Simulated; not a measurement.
Relax this structure to zero stress and force, keeping its symmetry:

Space group Pm-3n (No. 223). a = 5.197 Å, b = 5.197 Å, c = 5.197 Å, α = 90.00°, β = 90.00°, γ = 90.00°
| atom | site | symmetry | x | y | z |
| --- | --- | --- | --- | --- | --- |
| Al | 2a | m-3. | 0.0000 | 0.0000 | 0.0000 |
| Nb | 6c | -4m.2 | 0.2500 | 0.0000 | 0.5000 |

All numbers below come from DFT PBEsol, scalar-relativistic, plane waves, PAW.

Plane waves to 420 eV, a k mesh through Γ of 8×8×8 on the computed 8-atom cell and Gaussian smearing (0.10 eV); no spin polarisation.

**Question.** What does it relax to?

**Answer.** The volume decreases by 0.54 Å³/atom to 17.00 Å³/atom, and the energy falls by 8.5 meV/atom. Final structure:
```cif
data_structure
_symmetry_space_group_name_H-M 'Pm-3n'
_symmetry_Int_Tables_number 223
_cell_length_a 5.1430
_cell_length_b 5.1430
_cell_length_c 5.1430
_cell_angle_alpha 90.000
_cell_angle_beta 90.000
_cell_angle_gamma 90.000
_cell_volume 136.04
loop_
_atom_site_label
_atom_site_type_symbol
_atom_site_symmetry_multiplicity
_atom_site_Wyckoff_symbol
_atom_site_fract_x
_atom_site_fract_y
_atom_site_fract_z
_atom_site_occupancy
Al1 Al 2 a 0.00000 0.00000 0.00000 1
Nb1 Nb 6 c 0.25000 0.00000 0.50000 1
```

Course of the relaxation (steps run on the plane waves of an earlier cell, and the basis is chosen afresh near the end, so energy and pressure can step there; trial steps that raised the energy were taken back; energies are free energies):

```json
{"step": "1", "E − E_final (meV/atom)": "8.5", "P (GPa)": "-4.96", "V (Å³/atom)": "17.54"}
{"step": "2", "E − E_final (meV/atom)": "45.1", "P (GPa)": "13.53", "V (Å³/atom)": "15.87"}
{"step": "3", "E − E_final (meV/atom)": "0.0", "P (GPa)": "-0.52", "V (Å³/atom)": "17.06"}
{"step": "4", "E − E_final (meV/atom)": "-0.1", "P (GPa)": "0.02", "V (Å³/atom)": "17.00"}
{"step": "5", "E − E_final (meV/atom)": "0.0", "P (GPa)": "0.02", "V (Å³/atom)": "17.00"}
```

Cost: 1 run of about 0.65 core-minutes, on Intel Xeon 6975P-C (Granite Rapids) (shared hosts).